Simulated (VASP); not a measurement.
**SiC in VASP: how settings move the PBE single point**

Aim: see what changed inputs do to the PBE single point of wurtzite SiC, under -1.0 % biaxial strain in x and y, free along z.

Code: VASP 6.6.1. PAW datasets, plane waves. The values are computed, spin-unpolarised, and not measurements.

## 1. The system as given

The cell comes from an earlier relaxation with r2SCAN in another program, then strained, with the atoms relaxed again.

Space group P6_3mc (No. 186), hexagonal; a = 3.045 Å, c = 5.057 Å in the conventional setting, 10.15 Å³ an atom. Near Si stand 4 C at 1.87–1.89 Å; near C stand 4 Si at 1.87–1.89 Å.

The structure in full:

```xyz
4
Lattice="3.0446 0.0000 0.0000 -1.5223 2.6367 0.0000 0.0000 0.0000 5.0570" Properties=species:S:1:pos:R:3 pbc="T T T"
Si    0.0000    1.7578    0.0011
Si    1.5223    0.8789    2.5296
C     0.0000    1.7578    1.8953
C     1.5223    0.8789    4.4239
```

## 2. Baseline

File INCAR:

```
ENCUT = 520.000000
SIGMA = 0.020000
EDIFF = 1.00e-07
GGA = PE
PREC = Accurate
IBRION = -1
ISIF = 2
ISMEAR = -1
NBANDS = 16
NELM = 120
NSW = 0
LASPH = .TRUE.
LCHARG = .FALSE.
LWAVE = .FALSE.
LREAL = .FALSE.
```

File KPOINTS:

```
KPOINTS created by Atomic Simulation Environment
0
Gamma
12 12 6
0 0 0
```

File POSCAR:

```
Si C
 1.0000000000000000
     3.0446026829952308    0.0000000000000000    0.0000000000000000
    -1.5223013414976154    2.6367032679041302    0.0000000000000000
     0.0000000000000000    0.0000000000000000    5.0570496432000001
 Si  C
   2   2
Cartesian
 -0.0000000000000001  1.7578021786027533  0.0010603942616810
  1.5223013414976152  0.8789010893013767  2.5295852158616809
 -0.0000000000000001  1.7578021786027533  1.8953332219383190
  1.5223013414976152  0.8789010893013767  4.4238580435383188
```

A file KPOINTS_OPT adds named points for the levels; it doesn't enter the self-consistent loop.

Potentials: the recommended PBE PAW datasets, 16 valence electrons.

On the command line:

```sh
> mpirun -np 1 vasp_std
```

## 3. Try 1

Edit INCAR of step 2 so:

```diff
@@ -8,4 +8,2 @@
 ISMEAR = -1
-NBANDS = 16
-NELM = 120
 NSW = 0
@@ -15 +13,3 @@
 LREAL = .FALSE.
+NBANDS = 48
+NELM = 93
```

KPOINTS is that of step 2.

POSCAR is that of step 2.

## 4. Try 2

Edit INCAR of step 2 so:

```diff
@@ -3,3 +3,2 @@
 EDIFF = 1.00e-07
-GGA = PE
 PREC = Accurate
@@ -15 +14,2 @@
 LREAL = .FALSE.
+GGA = RE
```

KPOINTS is that of step 2.

POSCAR is that of step 2.

## 5. Try 3

Edit INCAR of step 2 so:

```diff
@@ -8,3 +8,2 @@
 ISMEAR = -1
-NBANDS = 16
 NELM = 120
@@ -15 +14,2 @@
 LREAL = .FALSE.
+NBANDS = 20
```

KPOINTS is that of step 2.

POSCAR is that of step 2.

**Question.** What will these runs give? Wanted: for each run, changed; ending; energy change; pressure; electronic steps; usable.

**Answer**, as computed:

| run | changed | ending | energy change (meV/atom) | pressure (GPa) | gap on the mesh (eV; negative: overlap) | electronic steps | time | usable |
| --- | --- | --- | --- | --- | --- | --- | --- | --- |
| ref. | – | converged | 0 | 7.8 | 2.15 | 14 | 17 s | yes |
| 1 | NBANDS = 48, NELM = 93 | converged | 0.0 | 7.8 | 2.15 | 14 | 40 s | yes |
| 2 | GGA = RE | converged | – | 10.0 | 2.17 | 14 | 15 s | yes |
| 3 | NBANDS = 20 | converged | 0.0 | 7.8 | 2.15 | 14 | 17 s | yes |

What this shows: Of 3 altered inputs, 3 gave usable results.

**Sources of the measured values.**

The hexagonal space group P6₃mc covers several stackings of SiC, so each value below belongs to the polytype named.

For 6H at 292 K, polarised infrared reflectance puts the E1(TO) mode at 797.5 cm⁻¹ and the LO mode for E ⊥ c at a wavelength of 10.26 µm [2]. The TO value is a one-oscillator fit to a gray crystal, with reflectance scaled to a 97% maximum; the colour is linked to impurities that should not affect the main band [2].

For E ∥ c, A1(TO) is fitted at 787.8 cm⁻¹; its position is hard to constrain but clearly below that for E ⊥ c [2]. The corresponding A1(LO) is 966.9 cm⁻¹ with one oscillator and 968.9 cm⁻¹ with four [2]. Compiled 6H dielectric constants along c are 10.03 (static) and 6.70 (high-frequency) [3]. Their ratio, about 1.5, matches the squared LO/TO frequency ratio; this is a consistency check rather than independent support, since static constants of SiC are commonly derived from phonon frequencies by this very relation.

The four-oscillator fit adds weak features at 836.0 (broad), 883.7 and 888.5 cm⁻¹; the source suggests that impurities are connected with the strength of the folded modes [2]. A synthetic moissanite gem shows a further weak mode at 970.0 cm⁻¹ for E ⊥ c, which the source finds consistent with zone folding [2].

Hard X-ray photoemission from n-type 4H wafers, through about 10 nm of annealed SiO₂ on the Si face, gives C 1s at 282.7 eV, alike for four annealing atmospheres [6]. For the N₂-annealed sample, Si 1s lies at 1840.5 ± 0.1 eV, and Si 2s at 151.8 and 151.9 ± 0.1 eV with 6 and 4 keV photons [6]. These energies depend on the Fermi level, so splittings compare better with theory than absolute positions.

Compiled 6H bond lengths are 1.886 Å (three bonds) and 1.894 Å (along the stacking axis) [7]. Compiled cyclotron-resonance masses for 6H are 0.66 ± 0.02 (perpendicular) and 1.85 ± 0.03 m₀ (parallel) for holes, and 0.48 ± 0.02 m₀ for electrons (perpendicular) [8].

The compiled 6H indirect gap, 3.02 eV, is labelled room temperature [4] but matches the known low-temperature excitonic gap. Zero-point motion and exciton binding both place such an edge below a static quasiparticle gap.

Raman lines of a natural 6H grain from siliceous breccia include A1(LO) at 963.0 ± 0.3 cm⁻¹, below both infrared results, and E2(TO) at 762.0 and 783.0 ± 0.3 cm⁻¹ [1]. The E2 lines are unusual, lying some 5 cm⁻¹ below their customary positions.

Several compiled values are doubtful. The 4H c axis of 10.053 Å [3] is roughly 0.3% short. The 6H expansion along a, 4.3 × 10⁻⁶ /K [5], is too high for room temperature, where about 3 × 10⁻⁶ /K is usual. The 4H exciton binding energy of 35 meV [9] compares with a usual 20 meV. The 6H "optical phonon energy" of 0.104 eV [10] falls between the zone-centre TO and LO energies and represents neither.

Sources

[1] "Insight into the structural, elastic and electronic properties of a new orthorhombic 6O-SiC polytype" (2020, doi:10.1038/s41598-020-64415-4)
[2] "Optical properties of silicon carbide for astrophysical applications I. New laboratory infrared reflectance spectra and optical constants" (2008, arXiv:0803.1210)
[3] a printed reference work, on basic parameters of silicon carbide polytypes
[4] a printed reference work, on semiconductor band gaps, excitons and lattice parameters
[5] a printed reference work, on material properties of III-nitride semiconductors and SiC
[6] "Effects of nitridation on SiC/SiO$_2$ structures studied by hard X-ray photoelectron spectroscopy" (2019, arXiv:1912.06592)
[7] a printed reference work, on structural, mechanical and thermal properties of silicon carbide polytypes
[8] a printed reference work, on effective masses and transport in group IV semiconductors
[9] a printed reference work, on zinc oxide ultraviolet photodetectors and wide-gap semiconductors
[10] a printed reference work, on MESFET devices and semiconductor material properties

Run times: 4 timed runs behind this (inputs of 4 atoms) took 15 to 40 s of wall time each, on one MPI rank of Intel Xeon 6975P-C. For example: PBE single point, 17 s. The hosts were shared, so the times are rough.
